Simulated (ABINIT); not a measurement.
# GdCu (Pm-3m) in ABINIT: reference runs

Aim: a first look at GdCu with PBE, on the cell as given.

All numbers are computed with ABINIT 10.8.3 (patched build); they aren't measurements. Logs are shortened: lines on timing, memory, paths and dates and some standing lists are left out, and cuts for length are marked. The log counts tension as positive stress, the text compression.

## Step 1: Starting point

It takes space group Pm-3m (No. 221, cubic). Conventional cell: a = 3.502 Å, b = 3.502 Å, c = 3.502 Å, α = 90.00°, β = 90.00°, γ = 90.00°. Gd (site symmetry m-3m) is surrounded by 8 Cu at 3.03 Å. Around Cu (site symmetry m-3m) lie 8 Gd at 3.03 Å.

## Step 2: Single point, PBE, collinear spin, ferromagnetic start

Contents of run.abi:

```
# Pseudopotentials
pp_dirpath "./"
pseudos "Gd.GGA_PBE-JTH.xml, Cu.GGA_PBE-JTH.xml"

# Structure
structure "poscar:POSCAR"
natom 2

# Plane-wave basis
ecut 707.496042 eV
pawecutdg 48.0

# k points
kptopt 1
ngkpt 8 8 8
nshiftk 1
shiftk 0.0 0.0 0.0

# Exchange and correlation
ixc 11

# Bands and occupations
nband 28
occopt 3
tsmear 0.05 eV

# Spin
nsppol 2
spinat
     0.0000000000     0.0000000000     7.0000000000
     0.0000000000     0.0000000000     0.6000000000

# SCF cycle
nstep 100
tolvrs 1.0e-9

# Output
iomode 3
prtwf 0
prteig 0
prtebands 0
enunit 2
prtden 1
prtvha 1
prtvclmb 1
prtpot 1
```

Contents of POSCAR:

```
GdCu
1.0
    3.5020000000      0.0000000000      0.0000000000
    0.0000000000      3.5020000000      0.0000000000
    0.0000000000      0.0000000000      3.5020000000
Gd Cu
1 1
Direct
    0.5000000000      0.5000000000      0.5000000000  Gd
    0.0000000000      0.0000000000      0.0000000000  Cu
```

Potentials or basis: JTH PAW PBE v2.0.

Command:

```console
$ abinit run.abi > log 2>&1
```

run.abo:

```text
.Version 10.8.3 of ABINIT
 Symmetries : space group Pm -3 m (#221); Bravais cP (primitive cubic)
================================================================================
 Values of the parameters that define the memory need of the present run
     intxc =       0    ionmov =       0      iscf =      17    lmnmax =      32
     lnmax =       8     mgfft =      32  mpssoang =       4    mqgrid =    3001
     natom =       2  nloc_mem =       2    nspden =       2   nspinor =       1
    nsppol =       2      nsym =      48    n1xccc =       1    ntypat =       2
    occopt =       3   xclevel =       2
       mpw =        1853          nfft =       32768          nkpt =          35
 PAW method is used; the additional fine FFT grid is defined by:
   mgfftf=        45    nfftf =     91125
================================================================================
================================================================================

--------------------------------------------------------------------------------
------------- Echo of variables that govern the present computation ------------
--------------------------------------------------------------------------------
 -outvars: echo values of preprocessed input variables --------
            acell      1.0000000000E+00  1.0000000000E+00  1.0000000000E+00 Bohr
              amu      1.57250000E+02  6.35460000E+01
             ecut      2.60000000E+01 Hartree
           enunit           2
              ixc          11
         kptrlatt        8    0    0      0    8    0      0    0    8
          kptrlen      5.29425671E+01
            natom           2
            nband          28
            ngfft          32      32      32
          ngfftdg          45      45      45
             nkpt          35
           nspden           2
           nsppol           2
            nstep         100
             nsym          48
           ntypat           2
           occopt           3
        pawecutdg      4.80000000E+01 Hartree
         pawxcdev           0
        prtebands           0
           prteig           0
           prtpot           1
         prtvclmb           1
           prtvha           1
            prtwf           0
            rprim      6.6178208929E+00  0.0000000000E+00  0.0000000000E+00
                       0.0000000000E+00  6.6178208929E+00  0.0000000000E+00
                       0.0000000000E+00  0.0000000000E+00  6.6178208929E+00
          spgroup         221
           spinat      0.0000000000E+00  0.0000000000E+00  7.0000000000E+00
                       0.0000000000E+00  0.0000000000E+00  6.0000000000E-01
           tolvrs      1.00000000E-09
           tsmear      1.83746611E-03 Hartree
            typat      1  2
           useylm           1
           xangst      1.7510000000E+00  1.7510000000E+00  1.7510000000E+00
                       0.0000000000E+00  0.0000000000E+00  0.0000000000E+00
            xcart      3.3089104465E+00  3.3089104465E+00  3.3089104465E+00
                       0.0000000000E+00  0.0000000000E+00  0.0000000000E+00
             xred      5.0000000000E-01  5.0000000000E-01  5.0000000000E-01
                       0.0000000000E+00  0.0000000000E+00  0.0000000000E+00
            znucl       64.00000   29.00000

================================================================================

 chkinp: Checking input parameters for consistency.

================================================================================
== DATASET  1 ==================================================================

--- !DatasetInfo
iteration_state: {dtset: 1, }
dimensions: {natom: 2, nkpt: 35, mband: 28, nsppol: 2, nspinor: 1, nspden: 2, mpw: 1853, }
cutoff_energies: {ecut:  26.0, pawecutdg:  48.0, }
electrons: {nelect:   3.70000000E+01, charge:   0.00000000E+00, occopt:   3.00000000E+00, tsmear:   1.83746611E-03, }
meta: {optdriver: 0, ionmov: 0, optcell: 0, iscf: 17, paral_kgb: 0, }
...

 Exchange-correlation functional for the present dataset will be:
  GGA: Perdew-Burke-Ernzerhof functional - ixc=11
  J.P.Perdew, K.Burke, M.Ernzerhof, PRL 77, 3865 (1996)

 Real(R)+Recip(G) space primitive vectors, cartesian coordinates (Bohr,Bohr^-1):
 R(1)=  6.6178209  0.0000000  0.0000000  G(1)=  0.1511071  0.0000000  0.0000000
 R(2)=  0.0000000  6.6178209  0.0000000  G(2)=  0.0000000  0.1511071  0.0000000
 R(3)=  0.0000000  0.0000000  6.6178209  G(3)=  0.0000000  0.0000000  0.1511071
 Unit cell volume ucvol=  2.8983113E+02 bohr^3
 Angles (23,13,12)=  9.00000000E+01  9.00000000E+01  9.00000000E+01 degrees

 Coarse grid specifications (used for wave-functions):

 getcut: wavevector=  0.0000  0.0000  0.0000  ngfft=  32  32  32
         ecut(hartree)=     26.000   => boxcut(ratio)=   2.10661

 Fine grid specifications (used for densities):

 getcut: wavevector=  0.0000  0.0000  0.0000  ngfft=  45  45  45
         ecut(hartree)=     48.000   => boxcut(ratio)=   2.13183

--- Pseudopotential description ------------------------------------------------
- pspini: atom type   1  psp file is ./Gd.GGA_PBE-JTH.xml
 Pseudopotential format is: paw10
[... 74 lines left out ...]
xred      :
- [  5.0000E-01,   5.0000E-01,   5.0000E-01, Gd]
- [  0.0000E+00,   0.0000E+00,   0.0000E+00, Cu]
cartesian_forces: # hartree/bohr
- [ -0.00000000E+00,  -0.00000000E+00,  -0.00000000E+00, ]
- [ -0.00000000E+00,  -0.00000000E+00,  -0.00000000E+00, ]
force_length_stats: {min:   0.00000000E+00, max:   0.00000000E+00, mean:   0.00000000E+00, }
...

 Integrated electronic and magnetization densities in atomic spheres:
 ------------------------------------------------------------------------------------------------------------
 Radius=ratsph(iatom), smearing ratsm=  0.0000. Diff(up-dn)=approximate z local magnetic moment.
    Atom    Radius    up_density   dn_density  Total(up+dn)  Diff(up-dn)
    1 Gd   2.51209    11.217822     4.238484     15.456306     6.979338
    2 Cu   2.00090     8.674673     8.669321     17.343993     0.005352
 ------------------------------------------------------------------------------------------------------------
  Sum:                19.892495    12.907805     32.800299     6.984690
 Total magnetization (from the atomic spheres):                6.984690
 Total magnetization (exact up - dn):                          7.157219

================================================================================

 ----iterations are completed or convergence reached----

 Mean square residual over all n,k,spin=   17.809E-09; max=  99.912E-07
 reduced coordinates (array xred) for    2 atoms
       0.500000000000      0.500000000000      0.500000000000
       0.000000000000      0.000000000000      0.000000000000
 rms dE/dt=  0.0000E+00; max dE/dt=  0.0000E+00; dE/dt below (all hartree)
    1       0.000000000000      0.000000000000      0.000000000000
    2       0.000000000000      0.000000000000      0.000000000000

 cartesian coordinates (angstrom) at end:
    1      1.75100000000000     1.75100000000000     1.75100000000000
    2      0.00000000000000     0.00000000000000     0.00000000000000

 cartesian forces (hartree/bohr) at end:
    1     -0.00000000000000    -0.00000000000000    -0.00000000000000
    2     -0.00000000000000    -0.00000000000000    -0.00000000000000
 frms,max,avg= 0.0000000E+00 0.0000000E+00   0.000E+00  0.000E+00  0.000E+00 h/b

 cartesian forces (eV/Angstrom) at end:
    1     -0.00000000000000    -0.00000000000000    -0.00000000000000
    2     -0.00000000000000    -0.00000000000000    -0.00000000000000
 frms,max,avg= 0.0000000E+00 0.0000000E+00   0.000E+00  0.000E+00  0.000E+00 e/A
 length scales=  1.000000000000  1.000000000000  1.000000000000 bohr
              =  0.529177210544  0.529177210544  0.529177210544 angstroms
 Fermi (or HOMO) energy (hartree) =   0.15490   Average Vxc (hartree)=  -0.38871
 Magnetization (Bohr magneton)=  7.15722427E+00
 Total spin up =  2.20786121E+01   Total spin down =  1.49213879E+01
 Eigenvalues (hartree) for nkpt=  35  k points, SPIN UP:
 kpt#   1, nband= 28, wtk=  0.00195, kpt=  0.0000  0.0000  0.0000 (reduced coord)
  -3.99118   -2.42421   -2.42421   -2.42421   -1.50717   -0.66853   -0.66853   -0.66853
  -0.08507   -0.01036   -0.01036   -0.01036   -0.01016   -0.01016   -0.01016   -0.00848
   0.02178    0.02178    0.05024    0.05024    0.05024    0.15965    0.15965    0.32887
   0.32887    0.32887    0.38342    0.38342
      occupation numbers for kpt#   1
   1.00000    1.00000    1.00000    1.00000    1.00000    1.00000    1.00000    1.00000
   1.00000    1.00000    1.00000    1.00000    1.00000    1.00000    1.00000    1.00000
   1.00000    1.00000    1.00000    1.00000    1.00000    0.07009    0.07009    0.00000
   0.00000    0.00000    0.00000    0.00000
 prteigrs : prtvol=0 or 1, do not print more k-points.

 Eigenvalues (hartree) for nkpt=  35  k points, SPIN DOWN:
 kpt#   1, nband= 28, wtk=  0.00195, kpt=  0.0000  0.0000  0.0000 (reduced coord)
  -3.99068   -2.42375   -2.42375   -2.42375   -1.39263   -0.58320   -0.58320   -0.58320
  -0.07326    0.02602    0.02602    0.05066    0.05066    0.05066    0.17781    0.17781
   0.17781    0.17818    0.17818    0.17818    0.18384    0.18650    0.18650    0.37080
   0.37080    0.37080    0.40136    0.40136
      occupation numbers for kpt#   1
   1.00000    1.00000    1.00000    1.00000    1.00000    1.00000    1.00000    1.00000
   1.00000    1.00000    1.00000    1.00000    1.00000    1.00000    0.00000    0.00000
   0.00000    0.00000    0.00000    0.00000    0.00000    0.00000    0.00000    0.00000
   0.00000    0.00000    0.00000    0.00000
 prteigrs : prtvol=0 or 1, do not print more k-points.

 Fermi (or HOMO) energy (eV) =   4.21512   Average Vxc (eV)= -10.57723
 Eigenvalues (   eV  ) for nkpt=  35  k points, SPIN UP:
 kpt#   1, nband= 28, wtk=  0.00195, kpt=  0.0000  0.0000  0.0000 (reduced coord)
-108.60555  -65.96604  -65.96604  -65.96604  -41.01214  -18.19152  -18.19152  -18.19152
  -2.31484   -0.28194   -0.28194   -0.28194   -0.27641   -0.27641   -0.27641   -0.23085
   0.59279    0.59279    1.36697    1.36697    1.36697    4.34438    4.34438    8.94897
   8.94897    8.94897   10.43332   10.43332
 prteigrs : prtvol=0 or 1, do not print more k-points.

 Eigenvalues (   eV  ) for nkpt=  35  k points, SPIN DOWN:
 kpt#   1, nband= 28, wtk=  0.00195, kpt=  0.0000  0.0000  0.0000 (reduced coord)
-108.59195  -65.95347  -65.95347  -65.95347  -37.89552  -15.86955  -15.86955  -15.86955
  -1.99364    0.70797    0.70797    1.37841    1.37841    1.37841    4.83851    4.83851
   4.83851    4.84854    4.84854    4.84854    5.00267    5.07498    5.07498   10.08998
  10.08998   10.08998   10.92151   10.92151
 prteigrs : prtvol=0 or 1, do not print more k-points.

--- !EnergyTerms
iteration_state     : {dtset: 1, }
comment             : Components of total free energy in Hartree
kinetic             :  2.26644092520831E+01
hartree             :  7.73496770308681E+01
xc                  : -8.58028375112847E+00
Ewald energy        : -1.88285012337378E+02
psp_core            :  1.53596154677200E+01
local_psp           : -1.82527610942377E+02
PAW spherical_terms : -4.64829591088304E+01
internal            : -3.10502164389043E+02
'-kT*entropy'       : -4.40944766610409E-04
total_energy        : -3.10502605333809E+02
total_energy_eV     : -8.44920632412168E+03
...

--- !EnergyTermsDC
iteration_state     : {dtset: 1, }
comment             : '"Double-counting" decomposition of free energy'
band_energy         : -2.85546081299661E+01
Ewald energy        : -1.88285012337378E+02
psp_core            :  1.53596154677200E+01
xc_dc               : -7.47894727559278E+01
PAW spherical_terms : -3.42326811130719E+01
internal            : -3.10502158868623E+02
'-kT*entropy'       : -4.40944766610409E-04
total_energy_dc     : -3.10502599813390E+02
total_energy_dc_eV  : -8.44920617390342E+03
...

--- !EnergyTermsWithPAWCore
iteration_state     : {dtset: 1, }
comment             : 'Components of total free energy, including PAW core contributions'
Total energy        : -1.29266381889867E+04
Total energy DC     : -1.29266381834663E+04
Total energy (eV)   : -3.51751744622565E+05
Total energy DC (eV): -3.51751744472347E+05
...

 Cartesian components of stress tensor (hartree/bohr^3)
  sigma(1 1)= -2.51174762E-05  sigma(3 2)=  0.00000000E+00
  sigma(2 2)= -2.51174762E-05  sigma(3 1)=  0.00000000E+00
  sigma(3 3)= -2.51174762E-05  sigma(2 1)=  0.00000000E+00

-Cartesian components of stress tensor (GPa)         [Pressure=  7.3898E-01 GPa]
- sigma(1 1)= -7.38981662E-01  sigma(3 2)=  0.00000000E+00
- sigma(2 2)= -7.38981662E-01  sigma(3 1)=  0.00000000E+00
- sigma(3 3)= -7.38981662E-01  sigma(2 1)=  0.00000000E+00

== END DATASET(S) ==============================================================
================================================================================

 -outvars: echo values of variables after computation  --------
            acell      1.0000000000E+00  1.0000000000E+00  1.0000000000E+00 Bohr
           etotal     -3.1050259981E+02
            fcart     -0.0000000000E+00 -0.0000000000E+00 -0.0000000000E+00
                      -0.0000000000E+00 -0.0000000000E+00 -0.0000000000E+00
            rprim      6.6178208929E+00  0.0000000000E+00  0.0000000000E+00
                       0.0000000000E+00  6.6178208929E+00  0.0000000000E+00
                       0.0000000000E+00  0.0000000000E+00  6.6178208929E+00
           strten     -2.5117476160E-05 -2.5117476160E-05 -2.5117476160E-05
                       0.0000000000E+00  0.0000000000E+00  0.0000000000E+00
           xangst      1.7510000000E+00  1.7510000000E+00  1.7510000000E+00
                       0.0000000000E+00  0.0000000000E+00  0.0000000000E+00
             xred      5.0000000000E-01  5.0000000000E-01  5.0000000000E-01
                       0.0000000000E+00  0.0000000000E+00  0.0000000000E+00
 Calculation completed.
```

It took 8.3 min on 1 thread of Arm Neoverse V1, shared host; peak memory 0.25 GiB.

What came out:

| Quantity | Value |
| --- | --- |
| Free energy | -8449.2062 eV |
| Pressure | 0.7 GPa |
| Band gap on the k mesh | none (metal or under the smearing width) |
| Net moment | 7.16 μB per cell |
| Site moments | Gd +6.98; Cu +0.01 μB |
| Valence electrons inside the program's atomic spheres | Gd 15.46; Cu 17.34 |

Levels at points of the mesh, in eV from the Fermi level:
Spin up:
```csv
k point,band 18,band 19,band 20,band 21,band 22,band 23,band 24,band 25,band 26,band 27
"(0.00, 0.00, 0.00)",-3.62,-2.85,-2.85,-2.85,0.13,0.13,4.73,4.73,4.73,6.22
"(0.50, 0.00, 0.00)",-3.06,-2.83,-2.83,-2.70,-1.98,-0.05,1.51,1.51,4.73,6.31
"(0.50, 0.50, 0.00)",-3.13,-3.13,-2.58,-2.15,0.59,0.92,0.92,3.21,3.21,6.18
"(0.50, 0.50, 0.50)",-3.03,-2.57,-2.57,-1.93,-1.93,-1.93,1.66,6.36,6.36,6.82
```
Spin down:
| k point | band 11 | band 12 | band 13 | band 14 | band 15 | band 16 | band 17 | band 18 | band 19 | band 20 |
| --- | --- | --- | --- | --- | --- | --- | --- | --- | --- | --- |
| (0.00, 0.00, 0.00) | -3.51 | -2.84 | -2.84 | -2.84 | 0.62 | 0.62 | 0.62 | 0.63 | 0.63 | 0.63 |
| (0.50, 0.00, 0.00) | -2.88 | -2.88 | -2.80 | -2.77 | -1.92 | 0.59 | 0.64 | 0.70 | 0.70 | 0.81 |
| (0.50, 0.50, 0.00) | -3.09 | -3.09 | -2.56 | -2.04 | 0.28 | 0.28 | 0.64 | 0.64 | 0.64 | 0.80 |
| (0.50, 0.50, 0.50) | -2.98 | -2.55 | -2.55 | -1.51 | -1.51 | -1.51 | -0.14 | 0.65 | 0.65 | 0.65 |

Caveat: small starting moments can end in a higher magnetic state in this program; spin-orbit coupling is left out, which moves the levels of the heavy elements; without U or exact exchange the f levels are misplaced, which can close gaps and shift moments and volumes.
